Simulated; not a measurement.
Runs of the program on Te2Mo. The cell holds a slab with vacuum, 6 atoms: a = 6.362 Å, b = 3.480 Å, c = 36.176 Å, α = 90.00°, β = 90.14°, γ = 90.00°.

```csv
task,level,cutoff (eV),basis error allowed,largest force (eV/Å)
band structure,r2SCAN,246,0.002 eV/atom,0.02
single point,PBEsol,266,0.001 eV/atom,0.25
band structure,LDA,246,0.002 eV/atom,(a)
band structure,PBEsol,246,0.002 eV/atom,0.25
```

Alike in all rows: potentials or basis all-electron LAPW, scalar-relativistic; no spin polarisation; cell as given; k mesh 4 × 8 × 1; smearing fermi-dirac 0.05 eV.

Fill in the values left out.

(a) 0.48.

Not every run made on this cell is shown here.

Cost: 4 timed runs behind this (inputs of 6 atoms) took 79 s to 4.9 min of wall time each, on 4 threads of AMD EPYC 7R13 (Zen 3) or Intel Xeon at 2.5 GHz (Skylake/Cascade Lake). The hosts were shared, and the program was a development build.
